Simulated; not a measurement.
Geometry optimisation: input, command and trajectory.

```yaml
crystal:
  lattice:
    - [5.17, 0.0, 0.0]
    - [0.0, 3.18, 0.0]
    - [-1.93794, 0.0, 7.49346]
  atoms:
    - { symbol: Li, position: [0.263, 0.5, 0.336] }
    - { symbol: Li, position: [0.737, 0.5, 0.664] }
    - { symbol: Li, position: [0.5, 0.5, 0.0] }
    - { symbol: Sn, position: [0.234, 0.0, 0.66] }
    - { symbol: Sn, position: [0.766, 0.0, 0.34] }
    - { symbol: Sn, position: [0.0, 0.0, 0.0] }
basis:
  ecutwfc: 420
kpoints:
  mp_grid: { grid: [8, 12, 6] }
hamiltonian:
  xc: pbe
scf:
  occupations: { method: gaussian, width: 0.1 }
output:
  forces: true
  stress: true
  eigenvalues: true
relax:
  adjacent_minimum: "off"
  f_tol: 0.01
  max_steps: 40
```

```bash
dft run input.yaml --threads 1 --pin off --max-ram 2560MiB --backend cpu --events-out ev --progress --plain --runs-dir out
```

Level of theory: DFT PBE, scalar-relativistic, plane waves, PAW.

Of 4 frames 4 are shown, positions in Å and forces in eV/Å; the SCF threshold varies from step to step. The mark taken_back stands on steps that the optimiser undid.

```xyz
6
Lattice="5.1700 0.0000 0.0000 0.0000 3.1800 0.0000 -1.9379 0.0000 7.4935" Properties=species:S:1:pos:R:3:forces:R:3 pbc="T T T" step=1 free_energy_over_end_meV_per_atom=3.54
Li    0.7086    1.5900    2.5178    0.1479    0.0000   -0.1025
Li    2.5235    1.5900    4.9757   -0.1479    0.0000    0.1025
Li    2.5850    1.5900    0.0000    0.0000    0.0000    0.0000
Sn   -0.0693    0.0000    4.9457    0.2217    0.0000    0.1037
Sn    3.3013    0.0000    2.5478   -0.2217    0.0000   -0.1037
Sn    0.0000    0.0000    0.0000    0.0000    0.0000    0.0000
6
Lattice="5.1700 0.0000 0.0000 0.0000 3.1800 0.0000 -1.9379 0.0000 7.4935" Properties=species:S:1:pos:R:3:forces:R:3 pbc="T T T" step=2 free_energy_over_end_meV_per_atom=4.43 taken_back
Li    0.7845    1.5900    2.4248   -0.1826    0.0000    0.0543
Li    2.4476    1.5900    5.0687    0.1826    0.0000   -0.0543
Li    2.5850    1.5900    0.0000    0.0000    0.0000    0.0000
Sn    0.0268    0.0000    4.9583   -0.2794    0.0000   -0.1626
Sn    3.2052    0.0000    2.5351    0.2794    0.0000    0.1626
Sn    0.0000    0.0000    0.0000    0.0000    0.0000    0.0000
6
Lattice="5.1700 0.0000 0.0000 0.0000 3.1800 0.0000 -1.9379 0.0000 7.4935" Properties=species:S:1:pos:R:3:forces:R:3 pbc="T T T" step=3 free_energy_over_end_meV_per_atom=0.08
Li    0.7418    1.5900    2.4696    0.0121    0.0000   -0.0253
Li    2.4903    1.5900    5.0238   -0.0121    0.0000    0.0253
Li    2.5850    1.5900    0.0000    0.0000    0.0000    0.0000
Sn   -0.0288    0.0000    4.9450    0.0087    0.0000   -0.0013
Sn    3.2609    0.0000    2.5484   -0.0087    0.0000    0.0013
Sn    0.0000    0.0000    0.0000    0.0000    0.0000    0.0000
6
Lattice="5.1700 0.0000 0.0000 0.0000 3.1800 0.0000 -1.9379 0.0000 7.4935" Properties=species:S:1:pos:R:3:forces:R:3 pbc="T T T" step=4 free_energy_over_end_meV_per_atom=0.00
Li    0.7471    1.5900    2.4546   -0.0001    0.0000   -0.0013
Li    2.4850    1.5900    5.0389    0.0001    0.0000    0.0013
Li    2.5850    1.5900    0.0000    0.0000    0.0000    0.0000
Sn   -0.0267    0.0000    4.9417   -0.0026    0.0000   -0.0014
Sn    3.2587    0.0000    2.5518    0.0026    0.0000    0.0014
Sn    0.0000    0.0000    0.0000    0.0000    0.0000    0.0000
```

It took 3.1 min on 1 thread of Arm Neoverse V1, on a shared host, peak memory 0.74 GiB.